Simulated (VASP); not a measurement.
# AlCu (Pm-3m) in VASP: further runs, part 4 of 6

VASP 6.6.1. The steps go on from the part before.

### Step 46. Equation of state, r2SCAN, 13.06 Å³/atom

The input, INCAR:

```
  ADDGRID = False
  ALGO = Normal
  EDIFF = 1E-6
  ENCUT = 460
  ISIF = 2
  ISMEAR = -1
  LASPH = True
  LCHARG = False
  LMIXTAU = True
  LREAL = False
  LWAVE = False
  METAGGA = R2SCAN
  NELM = 100
  PREC = Accurate
  SIGMA = 0.02
```

The input, KPOINTS:

```
k-points
0
Gamma
  12 12 12
```

The input, POSCAR:

```
AlCu
1.0
    2.9672290611      0.0000000000      0.0000000000
    0.0000000000      2.9672290611      0.0000000000
    0.0000000000      0.0000000000      2.9672290611
Cu Al
1 1
Direct
    0.5000000000      0.5000000000      0.5000000000
    0.0000000000      0.0000000000      0.0000000000
```

Run with:

```console
$ cat potpaw_PBE.64/Cu/POTCAR potpaw_PBE.64/Al/POTCAR > POTCAR
$ mpirun -np 1 vasp_std > vasp.out
```

Run time: 38 s. Hardware: 1 thread of Intel Xeon 6975P-C (Granite Rapids), shared host; peak memory 0.14 GiB.

The run converged, but some of its settings lie outside the range that counts as converged, so its numbers aren't taken as properties of the crystal.

What came out:

| Quantity | Value |
| --- | --- |
| Free energy | -17.9073 eV |
| Pressure | -1.6 GPa |
| Band gap on the k mesh | none (metal or under the smearing width) |

Caveat: the PAW data sets were made with another functional, which shifts forces and pressure a little.

### Step 47. Equation of state, r2SCAN, 13.87 Å³/atom

INCAR is that of step 46.

KPOINTS is that of step 46.

The input, POSCAR:

```
AlCu
1.0
    3.0271892372      0.0000000000      0.0000000000
    0.0000000000      3.0271892372      0.0000000000
    0.0000000000      0.0000000000      3.0271892372
Cu Al
1 1
Direct
    0.5000000000      0.5000000000      0.5000000000
    0.0000000000      0.0000000000      0.0000000000
```

Run with:

```console
$ cat potpaw_PBE.64/Cu/POTCAR potpaw_PBE.64/Al/POTCAR > POTCAR
$ mpirun -np 1 vasp_std > vasp.out
```

It took 38 s on 1 thread of Intel Xeon 6975P-C (Granite Rapids), shared host; peak memory 0.15 GiB.

These settings aren't checked as converged: the numbers below hold their error.

What came out:

```yaml
Free_energy: -17.8581 eV
Pressure: -8.0 GPa
Band_gap_on_the_k_mesh: none (metal or under the smearing width)
```

Caveat: the PAW data sets were made with another functional, which shifts forces and pressure a little.

### Step 48. Equation of state, r2SCAN, 13.06 Å³/atom

Edit INCAR of step 47 so:

```diff
@@ -13,3 +13,3 @@
   NELM = 100
-  PREC = Accurate
-  SIGMA = 0.02
+  PREC = Low
+  SIGMA = 0.1
```

KPOINTS is that of step 47.

The input, POSCAR:

```
AlCu
1.0
    2.9672290611      0.0000000000      0.0000000000
    0.0000000000      2.9672290611      0.0000000000
    0.0000000000      0.0000000000      2.9672290611
Cu Al
1 1
Direct
    0.5000000000      0.5000000000      0.5000000000
    0.0000000000      0.0000000000      0.0000000000
```

Potentials or basis: VASP PAW PBE potentials, release 64 (Cu, Al).

Run with:

```console
$ cat potpaw_PBE.64/Cu/POTCAR potpaw_PBE.64/Al/POTCAR > POTCAR
$ mpirun -np 1 vasp_std > vasp.out
```

It took 17 s on 1 thread of Intel Xeon 6975P-C (Granite Rapids), shared host; peak memory 0.11 GiB.

The run converged, but some of its settings lie outside the range that counts as converged, so its numbers aren't taken as properties of the crystal.

Results:

```
Free energy            : -17.9092 eV
Pressure               : -2.5 GPa
Band gap on the k mesh : none (metal or under the smearing width)
```

Caveat: the PAW data sets were made with another functional, which shifts forces and pressure a little.

### Step 49. Equation of state, r2SCAN, 13.87 Å³/atom

INCAR is that of step 48.

KPOINTS is that of step 48.

The input, POSCAR:

```
AlCu
1.0
    3.0271892372      0.0000000000      0.0000000000
    0.0000000000      3.0271892372      0.0000000000
    0.0000000000      0.0000000000      3.0271892372
Cu Al
1 1
Direct
    0.5000000000      0.5000000000      0.5000000000
    0.0000000000      0.0000000000      0.0000000000
```

Run with:

```console
$ cat potpaw_PBE.64/Cu/POTCAR potpaw_PBE.64/Al/POTCAR > POTCAR
$ mpirun -np 1 vasp_std > vasp.out
```

It took 19 s on 1 thread of Intel Xeon 6975P-C (Granite Rapids), shared host; peak memory 0.12 GiB.

The run converged, but some of its settings lie outside the range that counts as converged, so its numbers aren't taken as properties of the crystal.

Results:

```yaml
Free_energy: -17.8557 eV
Pressure: -8.1 GPa
Band_gap_on_the_k_mesh: none (metal or under the smearing width)
```

Caveat: the PAW data sets were made with another functional, which shifts forces and pressure a little.

### Step 50. Equation of state, r2SCAN, 13.06 Å³/atom

Edit INCAR of step 49 so:

```diff
@@ -13,3 +13,3 @@
   NELM = 100
-  PREC = Low
+  PREC = Normal
   SIGMA = 0.1
```

KPOINTS is that of step 49.

The input, POSCAR:

```
AlCu
1.0
    2.9672290611      0.0000000000      0.0000000000
    0.0000000000      2.9672290611      0.0000000000
    0.0000000000      0.0000000000      2.9672290611
Cu Al
1 1
Direct
    0.5000000000      0.5000000000      0.5000000000
    0.0000000000      0.0000000000      0.0000000000
```

Run with:

```console
$ cat potpaw_PBE.64/Cu/POTCAR potpaw_PBE.64/Al/POTCAR > POTCAR
$ mpirun -np 1 vasp_std > vasp.out
```

Wall time 19 s (1 thread of Intel Xeon 6975P-C (Granite Rapids), shared host); peak memory 0.12 GiB.

The run converged, but some of its settings lie outside the range that counts as converged, so its numbers aren't taken as properties of the crystal.

Results:

| Quantity | Value |
| --- | --- |
| Free energy | -17.9125 eV |
| Pressure | -1.4 GPa |
| Band gap on the k mesh | none (metal or under the smearing width) |

Caveat: the PAW data sets were made with another functional, which shifts forces and pressure a little.

### Step 51. Equation of state, r2SCAN, 13.87 Å³/atom

INCAR is that of step 50.

KPOINTS is that of step 50.

The input, POSCAR:

```
AlCu
1.0
    3.0271892372      0.0000000000      0.0000000000
    0.0000000000      3.0271892372      0.0000000000
    0.0000000000      0.0000000000      3.0271892372
Cu Al
1 1
Direct
    0.5000000000      0.5000000000      0.5000000000
    0.0000000000      0.0000000000      0.0000000000
```

Potentials or basis: VASP PAW PBE potentials, release 64 (Cu, Al).

Run with:

```console
$ cat potpaw_PBE.64/Cu/POTCAR potpaw_PBE.64/Al/POTCAR > POTCAR
$ mpirun -np 1 vasp_std > vasp.out
```

It took 20 s on 1 thread of Intel Xeon 6975P-C (Granite Rapids), shared host; peak memory 0.12 GiB.

The run converged, but some of its settings lie outside the range that counts as converged, so its numbers aren't taken as properties of the crystal.

Results:

| Item | Value |
| --- | --- |
| Free energy | -17.8650 eV |
| Pressure | -8.1 GPa |
| Band gap on the k mesh | none (metal or under the smearing width) |

Caveat: the PAW data sets were made with another functional, which shifts forces and pressure a little.

### Step 52. Equation of state, r2SCAN, 13.06 Å³/atom

Edit INCAR of step 51 so:

```diff
@@ -9,3 +9,3 @@
   LMIXTAU = True
-  LREAL = False
+  LREAL = Auto
   LWAVE = False
@@ -13,3 +13,3 @@
   NELM = 100
-  PREC = Normal
+  PREC = Accurate
   SIGMA = 0.1
```

KPOINTS is that of step 51.

The input, POSCAR:

```
AlCu
1.0
    2.9672290611      0.0000000000      0.0000000000
    0.0000000000      2.9672290611      0.0000000000
    0.0000000000      0.0000000000      2.9672290611
Cu Al
1 1
Direct
    0.5000000000      0.5000000000      0.5000000000
    0.0000000000      0.0000000000      0.0000000000
```

Run with:

```console
$ cat potpaw_PBE.64/Cu/POTCAR potpaw_PBE.64/Al/POTCAR > POTCAR
$ mpirun -np 1 vasp_std > vasp.out
```

Run time: 63 s. Hardware: 1 thread of Intel Xeon 6975P-C (Granite Rapids), shared host; peak memory 0.14 GiB.

These settings aren't checked as converged: the numbers below hold their error.

Results:

```
Free energy            : -17.9168 eV
Pressure               : -1.5 GPa
Band gap on the k mesh : none (metal or under the smearing width)
```

Caveat: the PAW data sets were made with another functional, which shifts forces and pressure a little.

### Step 53. Equation of state, r2SCAN, 13.87 Å³/atom

INCAR is that of step 52.

KPOINTS is that of step 52.

The input, POSCAR:

```
AlCu
1.0
    3.0271892372      0.0000000000      0.0000000000
    0.0000000000      3.0271892372      0.0000000000
    0.0000000000      0.0000000000      3.0271892372
Cu Al
1 1
Direct
    0.5000000000      0.5000000000      0.5000000000
    0.0000000000      0.0000000000      0.0000000000
```

Run with:

```console
$ cat potpaw_PBE.64/Cu/POTCAR potpaw_PBE.64/Al/POTCAR > POTCAR
$ mpirun -np 1 vasp_std > vasp.out
```

Run time: 41 s. Hardware: 1 thread of Intel Xeon 6975P-C (Granite Rapids), shared host; peak memory 0.14 GiB.

The run converged, but some of its settings lie outside the range that counts as converged, so its numbers aren't taken as properties of the crystal.

Results:

- Free energy: -17.8679 eV
- Pressure: -8.1 GPa
- Band gap on the k mesh: none (metal or under the smearing width)

Caveat: the PAW data sets were made with another functional, which shifts forces and pressure a little.

### Step 54. Equation of state, r2SCAN, 13.06 Å³/atom

Edit INCAR of step 53 so:

```diff
@@ -2,3 +2,3 @@
   ALGO = Normal
-  EDIFF = 1E-6
+  EDIFF = 0.01
   ENCUT = 460
@@ -9,3 +9,3 @@
   LMIXTAU = True
-  LREAL = Auto
+  LREAL = False
   LWAVE = False
```

KPOINTS is that of step 53.

The input, POSCAR:

```
AlCu
1.0
    2.9672290611      0.0000000000      0.0000000000
    0.0000000000      2.9672290611      0.0000000000
    0.0000000000      0.0000000000      2.9672290611
Cu Al
1 1
Direct
    0.5000000000      0.5000000000      0.5000000000
    0.0000000000      0.0000000000      0.0000000000
```

Potentials or basis: VASP PAW PBE potentials, release 64 (Cu, Al).

Run with:

```console
$ cat potpaw_PBE.64/Cu/POTCAR potpaw_PBE.64/Al/POTCAR > POTCAR
$ mpirun -np 1 vasp_std > vasp.out
```

Wall time 24 s (1 thread of Intel Xeon 6975P-C (Granite Rapids), shared host); peak memory 0.15 GiB.

These settings aren't checked as converged: the numbers below hold their error.

What came out:

```
Free energy            : -17.9154 eV
Pressure               : -11.9 GPa
Band gap on the k mesh : none (metal or under the smearing width)
```

Caveat: the PAW data sets were made with another functional, which shifts forces and pressure a little.

### Step 55. Equation of state, r2SCAN, 13.87 Å³/atom

INCAR is that of step 54.

KPOINTS is that of step 54.

The input, POSCAR:

```
AlCu
1.0
    3.0271892372      0.0000000000      0.0000000000
    0.0000000000      3.0271892372      0.0000000000
    0.0000000000      0.0000000000      3.0271892372
Cu Al
1 1
Direct
    0.5000000000      0.5000000000      0.5000000000
    0.0000000000      0.0000000000      0.0000000000
```

Run with:

```console
$ cat potpaw_PBE.64/Cu/POTCAR potpaw_PBE.64/Al/POTCAR > POTCAR
$ mpirun -np 1 vasp_std > vasp.out
```

It took 28 s on 1 thread of Intel Xeon 6975P-C (Granite Rapids), shared host; peak memory 0.14 GiB.

These settings aren't checked as converged: the numbers below hold their error.

What came out:

```
Free energy            : -17.8667 eV
Pressure               : -20.0 GPa
Band gap on the k mesh : none (metal or under the smearing width)
```

Caveat: the PAW data sets were made with another functional, which shifts forces and pressure a little.

### Step 56. Equation of state, r2SCAN, 13.06 Å³/atom

Edit INCAR of step 55 so:

```diff
@@ -2,3 +2,3 @@
   ALGO = Normal
-  EDIFF = 0.01
+  EDIFF = 0.001
   ENCUT = 460
```

KPOINTS is that of step 55.

The input, POSCAR:

```
AlCu
1.0
    2.9672290611      0.0000000000      0.0000000000
    0.0000000000      2.9672290611      0.0000000000
    0.0000000000      0.0000000000      2.9672290611
Cu Al
1 1
Direct
    0.5000000000      0.5000000000      0.5000000000
    0.0000000000      0.0000000000      0.0000000000
```

Run with:

```console
$ cat potpaw_PBE.64/Cu/POTCAR potpaw_PBE.64/Al/POTCAR > POTCAR
$ mpirun -np 1 vasp_std > vasp.out
```

Run time: 25 s. Hardware: 1 thread of Intel Xeon 6975P-C (Granite Rapids), shared host; peak memory 0.14 GiB.

These settings aren't checked as converged: the numbers below hold their error.

Results:

| Item | Value |
| --- | --- |
| Free energy | -17.9158 eV |
| Pressure | -15.9 GPa |
| Band gap on the k mesh | none (metal or under the smearing width) |

Caveat: the PAW data sets were made with another functional, which shifts forces and pressure a little.

### Step 57. Equation of state, r2SCAN, 13.87 Å³/atom

INCAR is that of step 56.

KPOINTS is that of step 56.

The input, POSCAR:

```
AlCu
1.0
    3.0271892372      0.0000000000      0.0000000000
    0.0000000000      3.0271892372      0.0000000000
    0.0000000000      0.0000000000      3.0271892372
Cu Al
1 1
Direct
    0.5000000000      0.5000000000      0.5000000000
    0.0000000000      0.0000000000      0.0000000000
```

Potentials or basis: VASP PAW PBE potentials, release 64 (Cu, Al).

Run with:

```console
$ cat potpaw_PBE.64/Cu/POTCAR potpaw_PBE.64/Al/POTCAR > POTCAR
$ mpirun -np 1 vasp_std > vasp.out
```

It took 31 s on 1 thread of Intel Xeon 6975P-C (Granite Rapids), shared host; peak memory 0.14 GiB.

These settings aren't checked as converged: the numbers below hold their error.

Results:

```
Free energy            : -17.8671 eV
Pressure               : -24.8 GPa
Band gap on the k mesh : none (metal or under the smearing width)
```

Caveat: the PAW data sets were made with another functional, which shifts forces and pressure a little.

### Step 58. Equation of state, r2SCAN, 13.06 Å³/atom

Edit INCAR of step 57 so:

```diff
@@ -2,3 +2,3 @@
   ALGO = Normal
-  EDIFF = 0.001
+  EDIFF = 1E-4
   ENCUT = 460
```

KPOINTS is that of step 57.

The input, POSCAR:

```
AlCu
1.0
    2.9672290611      0.0000000000      0.0000000000
    0.0000000000      2.9672290611      0.0000000000
    0.0000000000      0.0000000000      2.9672290611
Cu Al
1 1
Direct
    0.5000000000      0.5000000000      0.5000000000
    0.0000000000      0.0000000000      0.0000000000
```

Run with:

```console
$ cat potpaw_PBE.64/Cu/POTCAR potpaw_PBE.64/Al/POTCAR > POTCAR
$ mpirun -np 1 vasp_std > vasp.out
```

Run time: 35 s. Hardware: 1 thread of Intel Xeon 6975P-C (Granite Rapids), shared host; peak memory 0.15 GiB.

The run converged, but some of its settings lie outside the range that counts as converged, so its numbers aren't taken as properties of the crystal.

What came out:

```yaml
Free_energy: -17.9158 eV
Pressure: -1.5 GPa
Band_gap_on_the_k_mesh: none (metal or under the smearing width)
```

Caveat: the PAW data sets were made with another functional, which shifts forces and pressure a little.

### Step 59. Equation of state, r2SCAN, 13.87 Å³/atom

INCAR is that of step 58.

KPOINTS is that of step 58.

The input, POSCAR:

```
AlCu
1.0
    3.0271892372      0.0000000000      0.0000000000
    0.0000000000      3.0271892372      0.0000000000
    0.0000000000      0.0000000000      3.0271892372
Cu Al
1 1
Direct
    0.5000000000      0.5000000000      0.5000000000
    0.0000000000      0.0000000000      0.0000000000
```

Run with:

```console
$ cat potpaw_PBE.64/Cu/POTCAR potpaw_PBE.64/Al/POTCAR > POTCAR
$ mpirun -np 1 vasp_std > vasp.out
```

It took 32 s on 1 thread of Intel Xeon 6975P-C (Granite Rapids), shared host; peak memory 0.15 GiB.

The run converged, but some of its settings lie outside the range that counts as converged, so its numbers aren't taken as properties of the crystal.

Results:

| Item | Value |
| --- | --- |
| Free energy | -17.8671 eV |
| Pressure | -8.1 GPa |
| Band gap on the k mesh | none (metal or under the smearing width) |

Caveat: the PAW data sets were made with another functional, which shifts forces and pressure a little.

### Step 60. Equation of state, r2SCAN, 13.06 Å³/atom

Edit INCAR of step 59 so:

```diff
@@ -2,3 +2,3 @@
   ALGO = Normal
-  EDIFF = 1E-4
+  EDIFF = 1E-5
   ENCUT = 460
```

KPOINTS is that of step 59.

The input, POSCAR:

```
AlCu
1.0
    2.9672290611      0.0000000000      0.0000000000
    0.0000000000      2.9672290611      0.0000000000
    0.0000000000      0.0000000000      2.9672290611
Cu Al
1 1
Direct
    0.5000000000      0.5000000000      0.5000000000
    0.0000000000      0.0000000000      0.0000000000
```

Potentials or basis: VASP PAW PBE potentials, release 64 (Cu, Al).

Run with:

```console
$ cat potpaw_PBE.64/Cu/POTCAR potpaw_PBE.64/Al/POTCAR > POTCAR
$ mpirun -np 1 vasp_std > vasp.out
```

Wall time 35 s (1 thread of Intel Xeon 6975P-C (Granite Rapids), shared host); peak memory 0.14 GiB.

The run converged, but some of its settings lie outside the range that counts as converged, so its numbers aren't taken as properties of the crystal.

What came out:

```yaml
Free_energy: -17.9158 eV
Pressure: -1.6 GPa
Band_gap_on_the_k_mesh: none (metal or under the smearing width)
```

Caveat: the PAW data sets were made with another functional, which shifts forces and pressure a little.

### Step 61. Equation of state, r2SCAN, 13.87 Å³/atom

INCAR is that of step 60.

KPOINTS is that of step 60.

The input, POSCAR:

```
AlCu
1.0
    3.0271892372      0.0000000000      0.0000000000
    0.0000000000      3.0271892372      0.0000000000
    0.0000000000      0.0000000000      3.0271892372
Cu Al
1 1
Direct
    0.5000000000      0.5000000000      0.5000000000
    0.0000000000      0.0000000000      0.0000000000
```

Run with:

```console
$ cat potpaw_PBE.64/Cu/POTCAR potpaw_PBE.64/Al/POTCAR > POTCAR
$ mpirun -np 1 vasp_std > vasp.out
```

Wall time 38 s (1 thread of Intel Xeon 6975P-C (Granite Rapids), shared host); peak memory 0.14 GiB.

These settings aren't checked as converged: the numbers below hold their error.

What came out:

* Free energy: -17.8671 eV
* Pressure: -8.1 GPa
* Band gap on the k mesh: none (metal or under the smearing width)

Caveat: the PAW data sets were made with another functional, which shifts forces and pressure a little.

### Step 62. Equation of state, r2SCAN, 13.06 Å³/atom

Edit INCAR of step 61 so:

```diff
@@ -1,4 +1,4 @@
-  ADDGRID = False
+  ADDGRID = True
   ALGO = Normal
-  EDIFF = 1E-5
+  EDIFF = 1E-6
   ENCUT = 460
```

KPOINTS is that of step 61.

The input, POSCAR:

```
AlCu
1.0
    2.9672290611      0.0000000000      0.0000000000
    0.0000000000      2.9672290611      0.0000000000
    0.0000000000      0.0000000000      2.9672290611
Cu Al
1 1
Direct
    0.5000000000      0.5000000000      0.5000000000
    0.0000000000      0.0000000000      0.0000000000
```

Run with:

```console
$ cat potpaw_PBE.64/Cu/POTCAR potpaw_PBE.64/Al/POTCAR > POTCAR
$ mpirun -np 1 vasp_std > vasp.out
```

Run time: 36 s. Hardware: 1 thread of Intel Xeon 6975P-C (Granite Rapids), shared host; peak memory 0.2 GiB.

The run converged, but some of its settings lie outside the range that counts as converged, so its numbers aren't taken as properties of the crystal.

Results:

```yaml
Free_energy: -17.9157 eV
Pressure: -1.5 GPa
Band_gap_on_the_k_mesh: none (metal or under the smearing width)
```

Caveat: the PAW data sets were made with another functional, which shifts forces and pressure a little.

### Step 63. Equation of state, r2SCAN, 13.87 Å³/atom

INCAR is that of step 62.

KPOINTS is that of step 62.

The input, POSCAR:

```
AlCu
1.0
    3.0271892372      0.0000000000      0.0000000000
    0.0000000000      3.0271892372      0.0000000000
    0.0000000000      0.0000000000      3.0271892372
Cu Al
1 1
Direct
    0.5000000000      0.5000000000      0.5000000000
    0.0000000000      0.0000000000      0.0000000000
```

Potentials or basis: VASP PAW PBE potentials, release 64 (Cu, Al).

Run with:

```console
$ cat potpaw_PBE.64/Cu/POTCAR potpaw_PBE.64/Al/POTCAR > POTCAR
$ mpirun -np 1 vasp_std > vasp.out
```

Run time: 37 s. Hardware: 1 thread of Intel Xeon 6975P-C (Granite Rapids), shared host; peak memory 0.21 GiB.

The run converged, but some of its settings lie outside the range that counts as converged, so its numbers aren't taken as properties of the crystal.

Results:

```
Free energy            : -17.8671 eV
Pressure               : -8.0 GPa
Band gap on the k mesh : none (metal or under the smearing width)
```

Caveat: the PAW data sets were made with another functional, which shifts forces and pressure a little.

### Step 64. Equation of state, r2SCAN, 13.06 Å³/atom

Edit INCAR of step 63 so:

```diff
@@ -1,2 +1,2 @@
-  ADDGRID = True
+  ADDGRID = False
   ALGO = Normal
@@ -6,3 +6,3 @@
   ISMEAR = -1
-  LASPH = True
+  LASPH = False
   LCHARG = False
```

KPOINTS is that of step 63.

The input, POSCAR:

```
AlCu
1.0
    2.9672290611      0.0000000000      0.0000000000
    0.0000000000      2.9672290611      0.0000000000
    0.0000000000      0.0000000000      2.9672290611
Cu Al
1 1
Direct
    0.5000000000      0.5000000000      0.5000000000
    0.0000000000      0.0000000000      0.0000000000
```

Run with:

```console
$ cat potpaw_PBE.64/Cu/POTCAR potpaw_PBE.64/Al/POTCAR > POTCAR
$ mpirun -np 1 vasp_std > vasp.out
```

It took 38 s on 1 thread of Intel Xeon 6975P-C (Granite Rapids), shared host; peak memory 0.15 GiB.

These settings aren't checked as converged: the numbers below hold their error.

What came out:

```
Free energy            : -17.9101 eV
Pressure               : -1.5 GPa
Band gap on the k mesh : none (metal or under the smearing width)
```

Caveat: the PAW data sets were made with another functional, which shifts forces and pressure a little.

(Part 4 of 6 ends here.)
